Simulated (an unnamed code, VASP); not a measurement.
# Li2CoCl4: VASP beside the unnamed code

Wanted: the spread between two codes on one cell, functional and k mesh.

Method: plane waves, with VASP 6.6.1 beside it; relaxation of cell and atoms at PBEsol and relaxation of cell and atoms at BLYP with D3(BJ), in the unnamed code.

### 1. The starting structure

Symmetry: Cmmm, No. 65, orthorhombic system. The conventional cell has a = 7.238 Å, b = 9.831 Å, c = 3.589 Å, α = 90.00°, β = 90.00°, γ = 90.00°. Nearest to Li lie 6 Cl at 2.46 to 2.55 Å. Nearest to Co lie 6 Cl at 2.30 to 2.44 Å. Nearest to Cl lie 2 Co at 2.44 Å and 2 Li at 2.46 Å. Cl has 1 Co at 2.30 Å and 4 Li at 2.55 Å nearest. Farther neighbours and most contacts between anions are not listed.

### 2. VASP: relaxation of cell and atoms, PBEsol

The relaxed volume is the usual yardstick between codes: its relative difference is about their pressure difference at one cell divided by the bulk modulus.

Lines of VASP's logs that name or quote its potential files are left out.

The input, INCAR:

```
SYSTEM = Li2CoCl4
PREC = Accurate
ENCUT = 700
EDIFF = 1E-06
NELM = 100
ISMEAR = -1
SIGMA = 0.05
LREAL = .FALSE.
ALGO = Normal
GGA = PS
NBANDS = 34
ISPIN = 2
MAGMOM = 0 0 2 0 0 0 0
LASPH = .TRUE.
LMAXMIX = 4
LORBIT = 11
LWAVE = .FALSE.
LCHARG = .FALSE.
KPAR = 8
IBRION = 2
NSW = 60
ISIF = 3
EDIFFG = -0.01
```

The input, POSCAR:

```
Li2CoCl4
1.0
    3.6192217400     -4.9155678900      0.0000000000
    3.6192217400      4.9155678900      0.0000000000
    0.0000000000      0.0000000000      3.5894800800
Li Co Cl
2 1 4
Direct
    0.5000000000      0.0000000000      0.5000000000
    0.0000000000      0.5000000000      0.5000000000
    0.0000000000      0.0000000000      0.0000000000
    0.7713001700      0.7713001700      0.5000000000
    0.7664696000      0.2335304000      0.0000000000
    0.2286998300      0.2286998300      0.5000000000
    0.2335304000      0.7664696000      0.0000000000
```

The input, KPOINTS:

```
Automatic mesh
0
Gamma
4 4 6
0 0 0
```

The projector-augmented-wave data sets are Li_sv, Co and Cl (PBE family, release 64).

The run is started by

```sh
mpirun -np 8 vasp_std
```

Numbers of over 12 decimals in the logs are rounded to 6 here.

Output:

```text
[banner, memory and clock lines left out]
running    8 mpi-ranks, on    1 nodes
 distrk:  each k-point on    1 cores,    8 groups
 distr:  one band on    1 cores,    1 groups

 POSCAR found type information on POSCAR LiCoCl
 POSCAR found :  3 types and       7 ions
|                                                                             |
|           W    W    AA    RRRRR   N    N  II  N    N   GGGG   !!!           |
|           W    W   A  A   R    R  NN   N  II  NN   N  G    G  !!!           |
|           W    W  A    A  R    R  N N  N  II  N N  N  G       !!!           |
|           W WW W  AAAAAA  RRRRR   N  N N  II  N  N N  G  GGG   !            |
|           WW  WW  A    A  R   R   N   NN  II  N   NN  G    G                |
|           W    W  A    A  R    R  N    N  II  N    N   GGGG   !!!           |
|                                                                             |
|     For optimal performance we recommend to set                             |
|       NCORE = 2 up to number-of-cores-per-socket                            |
|     NCORE specifies how many cores store one orbital (NPAR=cpu/NCORE).      |
|     This setting can greatly improve the performance of VASP for DFT.       |
|     The default, NCORE=1 might be grossly inefficient on modern             |
|     multi-core architectures or massively parallel machines. Do your        |
|     Unfortunately you need to use the default for GW and RPA                |
|     calculations (for HF NCORE is supported but not extensively tested      |
|     yet).                                                                   |
|                                                                             |

|                                                                             |
|               ----> ADVICE to this user running VASP <----                  |
|                                                                             |
|     You enforced a specific xc type in the INCAR file but a different       |
|     [... a line on the potential file left out ...]
|     I HOPE YOU KNOW WHAT YOU ARE DOING!                                     |
|                                                                             |

 LDA part: xc-table for (Slater+PW92), standard interpolation
 POSCAR, INCAR and KPOINTS ok, starting setup
 FFT: planning ... GRIDC
 FFT: planning ... GRID_SOFT
 FFT: planning ... GRID
 WAVECAR not read
 entering main loop
       N       E                     dE             d eps       ncg     rms          rms(c)
DAV:   1     0.410640886771E+03    0.41064E+03   -0.21056E+04  3808   0.151E+03
DAV:   2     0.254557573859E+02   -0.38519E+03   -0.35657E+03  4136   0.346E+02
DAV:   3    -0.244442772566E+02   -0.49900E+02   -0.49036E+02  4670   0.126E+02
DAV:   4    -0.298968442261E+02   -0.54526E+01   -0.54168E+01  6968   0.299E+01
DAV:   5    -0.300988097373E+02   -0.20197E+00   -0.20173E+00  5424   0.565E+00    0.156E+01
DAV:   6    -0.298463666368E+02    0.25244E+00   -0.23253E+01  4930   0.467E+01    0.214E+01
DAV:   7    -0.284331633742E+02    0.14132E+01   -0.65659E+00  4986   0.542E+01    0.833E+00
DAV:   8    -0.284824438438E+02   -0.49280E-01   -0.97371E-01  5376   0.642E+00    0.365E+00
DAV:   9    -0.284916675578E+02   -0.92237E-02   -0.45996E-01  5612   0.715E+00    0.249E+00
DAV:  10    -0.284710541535E+02    0.20613E-01   -0.10620E-01  5688   0.218E+00    0.162E+00
DAV:  11    -0.284468732470E+02    0.24181E-01   -0.10483E-01  5604   0.191E+00    0.798E-01
DAV:  12    -0.284492171386E+02   -0.23439E-02   -0.19941E-02  5456   0.125E+00    0.637E-01
DAV:  13    -0.284478773550E+02    0.13398E-02   -0.30393E-02  5532   0.970E-01    0.437E-01
DAV:  14    -0.284473274784E+02    0.54988E-03   -0.34649E-03  5974   0.389E-01    0.378E-01
DAV:  15    -0.284455929664E+02    0.17345E-02   -0.45141E-03  5604   0.604E-01    0.258E-01
DAV:  16    -0.284469061426E+02   -0.13132E-02   -0.38158E-03  5484   0.327E-01    0.305E-01
DAV:  17    -0.284466593133E+02    0.24683E-03   -0.33879E-03  5218   0.405E-01    0.109E-01
DAV:  18    -0.284467117816E+02   -0.52468E-04   -0.74377E-04  5750   0.156E-01    0.620E-02
DAV:  19    -0.284467351089E+02   -0.23327E-04   -0.24532E-04  5480   0.118E-01    0.365E-02
DAV:  20    -0.284467441499E+02   -0.90410E-05   -0.29696E-04  5188   0.113E-01    0.109E-02
DAV:  21    -0.284467468991E+02   -0.27492E-05   -0.17514E-05  4798   0.259E-02    0.675E-03
DAV:  22    -0.284467470396E+02   -0.14044E-06   -0.98772E-07  3264   0.668E-03
   1 F= -.28446747E+02 E0= -.28419483E+02  d E =-.284467E+02  mag=     2.9991
[...]
3 F= -.28493746E+02 E0= -.28467346E+02  d E =-.469994E-01  mag=     3.0000
[...]
4 F= -.28506421E+02 E0= -.28479960E+02  d E =-.126747E-01  mag=     2.9999
[...]
5 F= -.28507233E+02 E0= -.28481014E+02  d E =-.134863E-01  mag=     2.9999
[...]
6 F= -.28508820E+02 E0= -.28482829E+02  d E =-.158758E-02  mag=     2.9999
[...]
7 F= -.28509900E+02 E0= -.28484932E+02  d E =-.266723E-02  mag=     2.9999
[...]
8 F= -.28510170E+02 E0= -.28484852E+02  d E =-.293775E-02  mag=     2.9999
 curvature:  -1.96 expect dE=-0.264E-03 dE for cont linesearch -0.868E-07
 trial: gam= 0.07840 g(F)=  0.433E-04 g(S)=  0.918E-04 ort = 0.841E-05 (trialstep = 0.175E+01)
 search vector abs. value=  0.146E-03
 bond charge predicted
       N       E                     dE             d eps       ncg     rms          rms(c)
DAV:   1    -0.285109199608E+02   -0.74951E-03   -0.36586E-02  4098   0.114E+00    0.220E-01
DAV:   2    -0.285104640000E+02    0.45596E-03   -0.35493E-03  5952   0.624E-01    0.164E-01
DAV:   3    -0.285102133238E+02    0.25068E-03   -0.43850E-04  5498   0.335E-01    0.114E-01
DAV:   4    -0.285100751314E+02    0.13819E-03   -0.32494E-04  5544   0.139E-01    0.676E-02
DAV:   5    -0.285103603955E+02   -0.28526E-03   -0.19851E-04  5340   0.860E-02    0.149E-01
DAV:   6    -0.285103699634E+02   -0.95679E-05   -0.14360E-05  5348   0.410E-02    0.141E-01
DAV:   7    -0.285103064420E+02    0.63521E-04   -0.10541E-04  5302   0.107E-01    0.837E-02
DAV:   8    -0.285102626882E+02    0.43754E-04   -0.11793E-04  5778   0.995E-02    0.186E-02
DAV:   9    -0.285102605856E+02    0.21026E-05   -0.18060E-05  5708   0.313E-02    0.109E-02
DAV:  10    -0.285102599775E+02    0.60803E-06   -0.10892E-06  2692   0.840E-03
   9 F= -.28510260E+02 E0= -.28485158E+02  d E =-.895285E-04  mag=     2.9999
 trial-energy change:   -0.000090  1 .order   -0.000100   -0.000237    0.000036
 step:   1.4577(harm=  1.5154)  dis= 0.00169  next Energy=   -28.510263 (dE=-0.926E-04)
 reached required accuracy - stopping structural energy minimisation
```

OUTCAR, selected parts (step 2):

```text
ion  position               nearest neighbor table
   1  0.500  0.000  0.500-   4 2.46   6 2.46   5 2.55   7 2.55   5 2.55   7 2.55
   2  0.000  0.500  0.500-   4 2.46   6 2.46   5 2.55   7 2.55   5 2.55   7 2.55
   3  0.000  0.000  0.000-   5 2.30   7 2.30   6 2.44   4 2.44   4 2.44   6 2.44
   4  0.771  0.771  0.500-   3 2.44   3 2.44   1 2.46   2 2.46
   5  0.766  0.234  0.000-   3 2.30   2 2.55   1 2.55   1 2.55   2 2.55
   6  0.229  0.229  0.500-   3 2.44   3 2.44   1 2.46   2 2.46
   7  0.234  0.766  0.000-   3 2.30   2 2.55   1 2.55   1 2.55   2 2.55

  LATTYP: Found a base centered orthorhombic cell.
 ALAT       =     7.2384434800
 B/A-ratio  =     1.3581836768
 C/A-ratio  =     0.4958911526

 Subroutine GETGRP returns: Found  8 space group operations
 (whereof  8 operations were pure point group operations)

The static configuration has the point symmetry D_2h.

 Found     28 irreducible k-points:

   k-points           NKPTS =     28   k-points in BZ     NKDIM =     28   number of bands    NBANDS=     34

   dimension x,y,z NGX =    54 NGY =   54 NGZ =   32
   dimension x,y,z NGXF=   108 NGYF=  108 NGZF=   64

   ENCUT  =  700.0 eV  51.45 Ry    7.17 a.u.  13.17 13.17  7.74*2*pi/ulx,y,z

   NELECT =      43.0000    total number of electrons

 k-points in reciprocal lattice and weights: Automatic mesh
   0.00000000  0.00000000  0.00000000       0.010
   0.25000000  0.00000000  0.00000000       0.042
   0.50000000  0.00000000  0.00000000       0.021
   0.25000000  0.25000000  0.00000000       0.021
   0.50000000  0.25000000  0.00000000       0.042
  -0.25000000  0.25000000  0.00000000       0.021
   0.50000000  0.50000000  0.00000000       0.010
   0.00000000  0.00000000  0.16666667       0.021
   0.25000000  0.00000000  0.16666667       0.083
[...]
-0.25000000  0.25000000  0.50000000       0.021
   0.50000000  0.50000000  0.50000000       0.010

 average (electrostatic) potential at core
       1 -60.9932       2 -60.9932       3 -85.5128       4 -92.6103       5 -92.4401
       6 -92.6103       7 -92.4401

 E-fermi :   2.9061

 spin component 1
 k-point     1 :       0.0000    0.0000    0.0000
  band No.  band energies     occupation
    ...
     19       1.0138      1.00000
     20       1.0207      1.00000
     21       1.5044      1.00000
     22       2.4687      0.99984
     23       2.5176      0.99958
     24       6.9893      0.00000
     25       8.1406      0.00000
     26       8.1455      0.00000
     27       8.4282      0.00000
     28       9.7580      0.00000
    ...

 k-point     2 :       0.2500    0.0000    0.0000
  band No.  band energies     occupation
    ...
     19       0.9831      1.00000
     20       0.9848      1.00000
     21       1.4706      1.00000
     22       2.3980      0.99996
     23       2.4558      0.99988
     24       7.5653      0.00000
     25       8.2874      0.00000
     26       8.7040      0.00000
     27       8.7810      0.00000
     28      10.1340      0.00000
    ...

 k-point     3 :       0.5000    0.0000    0.0000
  band No.  band energies     occupation
    ...
     19       0.9019      1.00000
     20       0.9626      1.00000
     21       1.4281      1.00000
     22       2.3151      0.99999
     23       2.4463      0.99990
     24       8.3570      0.00000
     25       8.4244      0.00000
     26       8.8332      0.00000
     27       9.4937      0.00000
     28      10.5746      0.00000
    ...

 k-point     4 :       0.2500    0.2500    0.0000
  band No.  band energies     occupation
    ...
     19       0.9559      1.00000
     20       1.0320      1.00000
     21       1.4369      1.00000
     22       2.2547      1.00000
     23       2.4429      0.99991
     24       8.2498      0.00000
     25       8.9081      0.00000
     26       8.9575      0.00000
     27       9.0532      0.00000
     28      10.4339      0.00000
    ...

 k-point     5 :       0.5000    0.2500    0.0000
  band No.  band energies     occupation
    ...
     19       0.9385      1.00000
     20       1.0306      1.00000
     21       1.4117      1.00000
     22       2.0492      1.00000
     23       2.4489      0.99989
     24       8.4868      0.00000
     25       9.0163      0.00000
     26       9.1091      0.00000
     27       9.6968      0.00000
     28      10.4087      0.00000
    ...

 k-point     6 :      -0.2500    0.2500    0.0000
  band No.  band energies     occupation
    ...
     19       0.9552      1.00000
     20       1.0355      1.00000
     21       1.4549      1.00000
     22       2.1524      1.00000
     23       2.4599      0.99987
     24       7.7776      0.00000
     25       8.5969      0.00000
     26       8.9011      0.00000
     27       8.9525      0.00000
     28       9.9563      0.00000
    ...

  Total       -0.0683546      0.0102428     -0.0476738      0.0000000      0.0000000      0.0000000
  in kB       -0.8648430      0.1295955     -0.6031841      0.0000000      0.0000000      0.0000000
  external PRESSURE =      -0.4461439 kB  Pullay stress =       0.0000000 kB

  energy-cutoff  :      700.00
  volume of cell :      126.63
      direct lattice vectors                 reciprocal lattice vectors
     3.594269063 -5.062845109  0.000000000     0.139110342 -0.098758700  0.000000000
     3.594269063  5.062845109  0.000000000     0.139110342  0.098758700  0.000000000
     0.000000000  0.000000000  3.479409844     0.000000000  0.000000000  0.287405061

 POSITION                                       TOTAL-FORCE (eV/Angst)
 -----------------------------------------------------------------------------------
      1.79713     -2.53142      1.73970         0.000000      0.000000      0.000000
      1.79713      2.53142      1.73970         0.000000      0.000000      0.000000
      0.00000      0.00000      0.00000         0.000000      0.000000      0.000000
      5.53901      0.00000      1.73970         0.003513      0.000000     -0.000000
      3.59427     -2.64773      0.00000         0.000000     -0.007949      0.000000
      1.64953      0.00000      1.73970        -0.003513      0.000000      0.000000
      3.59427      2.64773      3.47941         0.000000      0.007949      0.000000
 -----------------------------------------------------------------------------------
    total drift:                                0.000000      0.000000     -0.000000

  FREE ENERGIE OF THE ION-ELECTRON SYSTEM (eV)
  ---------------------------------------------------
  free  energy   TOTEN  =       -28.5102599775 eV

  energy  without entropy=      -28.4600550925  energy(sigma->0) =      -28.48515754

 reached required accuracy - stopping structural energy minimisation

 total charge
# of ion       s       p       d       tot
------------------------------------------
    1        2.009   0.041   0.000   2.050
    2        2.009   0.041   0.000   2.050
    3        0.309   0.357   7.132   7.798
    4        1.588   3.511   0.000   5.099
    5        1.583   3.545   0.000   5.128
    6        1.588   3.511   0.000   5.099
    7        1.583   3.545   0.000   5.128
--------------------------------------------------
tot         10.670  14.550   7.132  32.352

 magnetization (x)
# of ion       s       p       d       tot
------------------------------------------
    1        0.000   0.000   0.000   0.000
    2        0.000   0.000   0.000   0.000
    3        0.009   0.008   2.453   2.470
    4        0.007   0.123   0.000   0.130
    5        0.004   0.057   0.000   0.061
    6        0.007   0.123   0.000   0.130
    7        0.004   0.057   0.000   0.061
--------------------------------------------------
tot          0.031   0.368   2.453   2.852

[... 6 further parts left out ...]
```

CONTCAR:

```
Li2CoCl4
   1.00000000000000
     3.5942690631955547   -5.0628451092718025    0.0000000000000000
     3.5942690631955547    5.0628451092718025    0.0000000000000000
     0.0000000000000000    0.0000000000000000    3.4794098437789018
  Li              Co              Cl
     2     1     4
Direct
     0.5000000000000000    0.0000000000000000    0.5000000000000000
     0.0000000000000000    0.5000000000000000    0.5000000000000000
     0.0000000000000000    0.0000000000000000    0.0000000000000000
     0.7705335670213478    0.7705335670213478    0.5000000000000000
     0.7614859403948123    0.2385140596051876    0.0000000000000000
     0.2294664329786523    0.2294664329786523    0.5000000000000000
     0.2385140596051876    0.7614859403948123    1.0000000000000000
```

Experiment finds antiferromagnetic order in this phase (below 6.8 K, arxiv:2307.06899), so this ferromagnetic run describes another state. Oxides and halides of Co are often magnetic insulators, and a metal at this level, without U or exact exchange, may be an artefact.

[end of part 1 of 3]

[Lines on the potential files, build, host, timing and source positions are cut from VASP's logs without a mark.]

[Logs are printed without paths, hosts, clocks, repeated set-up lines and the standing remarks that a program may print on its own settings, such as how far it seeks lower states.]

[Hosts, paths, dates, database ids (printed as entryN), source tags and the programs' standing remarks are cut or masked in the printed files.]
